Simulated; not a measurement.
Runs of the program on W2C. It takes space group P-3m1 (No. 164, trigonal). Conventional cell: a = 3.070 Å, b = 3.070 Å, c = 4.678 Å, α = 90.00°, β = 90.00°, γ = 120.00°. W (site symmetry 3m) is surrounded by 3 C at 2.13 Å. C (site symmetry -3m) is surrounded by 6 W at 2.13 Å. The cell comes from a database or a generator and needn't be the stable form of this composition.

```csv
task,level,potentials or basis,spin,fixed moment (μB),cell,k mesh,cutoff (eV),smearing,search for lower states,basis error allowed,other keys,mesh quality,gap on the mesh (eV),pressure (GPa),moment (μB),largest force (eV/Å)
density of states,BLYP,"all-electron LAPW, scalar-relativistic","collinear, program default start, total moment locked",0.0,cell squeezed,10 × 10 × 6,390,tetrahedron,off,0.002 eV/atom,scf.occupations.width = left out; scf.occupations.method = tetrahedron,not flagged,-,-,-,2.98
elastic constants,r2SCAN+D3(BJ),"all-electron LAPW, scalar-relativistic","collinear, ferromagnetic start",-,as given,8 × 8 × 4,352,gaussian 0.05 eV,-,0.002 eV/atom,-,coarse,none,-8.5,0.00,-
single point,PBEsol,all-electron PAW datasets made for the crystal,"collinear, antiferromagnetic start",-,volume scaled by 1.04,10 × 10 × 6,500,cold 0.025 eV,off,-,-,not flagged,none,(a),0.00,(b)
single point,PBE,"all-electron LAPW, scalar-relativistic",off,-,as given,6 × 6 × 4,312,fermi-dirac 0.03 eV,-,0.003 eV/atom,-,coarse,none,-1.8,-,0.16
```

Problem. Fill in the values left out.

Solution. (a) -21.3; (b) 0.47.

Caveats: some runs use coarse meshes; the k mesh is thin for a metal, which can move the energy by tens of meV per atom (some runs); the program warned that the printed levels may be off, so bands, gaps and densities of states are rough (some runs); the total moment is fixed, so each spin has its own Fermi level (some runs); with tetrahedron occupations forces and stress needn't match the slope of the energy (some runs); a metal's response needs a denser mesh (some runs); the cell is more than 3 GPa from zero pressure, which shifts response properties (some runs); the program listed the state as in doubt (some runs).

A k mesh can miss the band edges, and the runs leave out spin-orbit coupling on W.

A gap of «none» marks a metal or a gap under the smearing width.

The runs don't all hold the same shells in valence.

Run times: 4 timed runs behind this (inputs of 3 atoms) needed 3.1 s to 6.4 min of wall time each, on 2 threads of AMD EPYC 9R45 (Zen 5). Of these: PBE single point, 3.1 s; PBEsol single point, 29 s; r2SCAN+D3(BJ) elastic-constant run, 6.4 min. Launch command: `dft run input.yaml --threads 2 --pin off --max-ram 6144MiB --backend cpu --events-out ev --progress --plain --runs-dir out`. This isn't a like-for-like benchmark. The hosts were shared, so the times are rough. The program was a development build.
